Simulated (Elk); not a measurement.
An Elk run on GdIn with settings drawn from a wide range, so not all are converged; totals and levels move with the basis, and no second program has checked them. All numbers below come from DFT, AM05, all-electron APW+lo, Dirac cores, scalar-relativistic bands in Elk 11.2.3 with local patches. Elk's input is in atomic units.

Command: `OMP_NUM_THREADS=1 elk`

```
tasks
  0
  110
  115
  15
  21

xctype
  30

rgkmax
  7

gmaxvr
  12

lmaxapw
  6

lmaxo
  6

lmaxi
  3

nrmtscf
  1

nempty
  12

epspot
  1e-06

epsengy
  0.0001

maxscl
  100

swidth
  0.0005

stype
  3

lradstp
  2

mixtype
  3

hmaxvr
  6

reducebf
  0.5

spinpol
  .true.

tforce
  .false.

sppath
  './'

avec
  7.08327164290 0.00000000000 0.00000000000
  0.00000000000 7.08327164290 0.00000000000
  0.00000000000 0.00000000000 7.08327164290

atoms
  2
  'Gd.in'
  1
  0.000000000000 0.000000000000 0.000000000000   0.000 0.000 -0.500
  'In.in'
  1
  0.500000000000 0.500000000000 0.500000000000   0.000 0.000 0.000

ngridk
  6 6 6

plot1d
  8 30
  0.0000000000 0.0000000000 0.0000000000
  0.0000000000 0.5000000000 0.0000000000
  0.5000000000 0.5000000000 0.0000000000
  0.0000000000 0.0000000000 0.0000000000
  0.5000000000 0.5000000000 0.5000000000
  0.0000000000 0.5000000000 0.0000000000
  0.5000000000 0.5000000000 0.5000000000
  0.5000000000 0.5000000000 0.0000000000
```

Muffin-tin radii in the species files: Gd 2.80, In 2.60 bohr.

Structure from Materials Project entry mp-21005 (possibly hypothetical), not relaxed further. The listed cell was then made from it by scaling, straining or moving an atom.

Q: What does the run give?

A: It refused before any iteration.
```
Error(init0): requested spin-polarised run with spin-unpolarised
 exchange-correlation functional
```

The Elk run behind this (2 atoms in its input) lasted 0.01 s of wall time on one thread (processor not recorded).
